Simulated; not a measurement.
## Zone-centre phonons of Ga₂Pt at 6 GPa: input and output

The calculation used an electronic-structure code, DFT PBEsol, scalar-relativistic, plane waves, PAW.

Launched with:
```bash
dft run input.yaml --threads 1 --pin off --max-ram 3072MiB --backend cpu --events-out ev --progress --plain --runs-dir out
```

Input (bare energies are in eV):
```yaml
crystal:
  lattice:
    - [0.0, 2.9209284621, 2.9209284621]
    - [2.9209284621, 0.0, 2.9209284621]
    - [2.9209284621, 2.9209284621, 0.0]
  atoms:
    - { symbol: Ga, position: [0.25, 0.25, 0.25] }
    - { symbol: Ga, position: [0.75, 0.75, 0.75] }
    - { symbol: Pt, position: [0.0, 0.0, 0.0] }
basis:
  ecutwfc: 420
kpoints:
  mp_grid: { grid: [12, 12, 12] }
hamiltonian:
  xc: pbesol
scf:
  occupations: { method: fermi_dirac, width: 0.15 }
output:
  eigenvalues: true
phonons:
  method: dfpt
  eigenvectors: true
```

The end of the output:
```
--- Phonons (Γ-DFPT): 2 representative perturbations + reference, on 163 of 1728 k-points (Σ response iterations 6) ---
  k mesh reduced under 8 symmetry operations, with k and −k counted as one. Each operation leaves every solved displacement unchanged or reverses it
  ASR residual: 2.193e-4 → 0.000e0 eV/Å²; symmetrization residual: 3.739e-7 eV/Å²
  ASR residual per site (eV/Å²): 8.17e-6 8.17e-6 2.19e-4
  Γ frequencies (cm⁻¹): 0.00 0.00 0.00 184.06 184.06 184.06 185.26 185.26 185.26
  non-analytic LO–TO correction: not included (Born effective charges unavailable; polar crystals: no LO–TO splitting at Γ)
```

The run took 59 s on 1 thread of Arm Neoverse V2 (shared host), peak memory 0.92 GiB.

In a metal, frequencies and elastic constants depend on the k mesh and the smearing, soft modes and shear constants most. Spin–orbit coupling is left out, which can shift energies with elements as heavy as these. Other phases may be more stable at this pressure.